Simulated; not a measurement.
# NbIr under changes of volume

One of the cells (15.684 Å³/atom); the others are scaled copies at fixed shape and fractional positions:

```
CELL_PARAMETERS angstrom
2.85035 0.00000 0.00000
0.00000 2.85035 0.00000
0.00000 0.00000 3.86100
ATOMIC_POSITIONS crystal
Ir 0.00000 0.00000 0.00000
Nb 0.50000 0.50000 0.50000
```

* Program: an electronic-structure code
* Functional: PBE
* Potentials or basis: NC
* Cutoff: 1116 eV (not typed: the program's choice for these potentials)
* k mesh: 9 × 9 × 7
* Occupations: fermi-dirac, width 0.05 eV
* Spin: no spin polarisation

| volume (Å³/atom) | energy over the lowest point (meV/atom) | pressure (GPa) |
| --- | --- | --- |
| 14.743 | 99.92 | 26.5 |
| 15.057 | 55.57 | 19.0 |
| 15.371 | ? | ? |
| 15.684 | 6.94 | 6.3 |
| 15.998 | 0.00 | 0.9 |
| 16.312 | 3.10 | -3.9 |
| 16.625 | 15.22 | -8.3 |

**Question.** What does the run at 15.371 Å³/atom give?

**Answer.** Energy over the lowest point 25.04 meV/atom; pressure 12.4 GPa.

Worked out: A Birch-Murnaghan fit of order 3 (a polynomial in V^(-2/3)) to the other rows has its minimum at 16.05 Å³/atom with B0 = V·E''(V) = 258 GPa and B' = 4.4 at fixed shape and positions, which overstates the stiffness. It gives 25.02 meV/atom at 15.371 Å³/atom, against the run's 25.04, and -dE/dV = 12.3 GPa, against 12.4.

Energies are extrapolated to zero smearing.

Timing: 7 timed runs behind this (PBE single point; inputs of 2 atoms) took 3.4 to 5.1 s of wall time each (median 3.7 s), on 2 threads of Arm Neoverse V2. Launch command: `dft run input.yaml --threads 2 --pin off --max-ram 5632MiB --backend cpu --events-out ev --progress --plain --runs-dir out`. The hosts were shared, and the program was a development build.
